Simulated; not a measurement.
# MoSe2 (R3m): equation of state

How stiff is MoSe2 in PBE, and what volume does it want? The cell is scaled to several volumes.

Program: an electronic-structure code. These are calculated values, not measurements. Logs are shortened: lines on timing, memory, paths and dates and some standing lists are left out, and cuts for length are marked.

## Step 1: Starting point

It takes space group R3m (No. 160, trigonal). The conventional cell has a = 3.320 Å, b = 3.320 Å, c = 20.579 Å, α = 90.00°, β = 90.00°, γ = 120.00°. Around Mo (site symmetry 3m) lie 6 Se at 2.53 Å. Se (site symmetry 3m) has 3 Mo at 2.53 Å as nearest neighbours. Around Se (site symmetry 3m) lie 3 Mo at 2.53 Å.

Measurements of this composition are mostly on another form, of space group No. 194.

## Step 2: Equation of state, PBE

Potentials or basis: all-electron LAPW, scalar-relativistic.

This step only gathers the single runs of the series.

Results:

| Item | Value |
| --- | --- |
| Equilibrium volume | 22.09 Å³/atom |
| Bulk modulus at fixed shape and positions | 112 GPa |
| Pressure derivative of the bulk modulus | 4.5 |

Energy against volume, from the lowest point:
```
volume (Å³/atom)  energy (meV/atom)
          20.519              44.33
          20.956              22.02
          21.392               7.73
          21.829               0.64
          22.265               0.00
          22.702               5.15
          23.139              15.49
```

Caveat: the cell was scaled at fixed shape and fractional positions, which overstates the stiffness of a crystal with free parameters, most of all of layers and chains.

Timing: the PBE equation of state behind this (3 atoms in its input) took 4.6 min (wall time) on 2 threads of Intel Xeon 6975P-C (Granite Rapids). The host was shared with other jobs. The program was a development build.
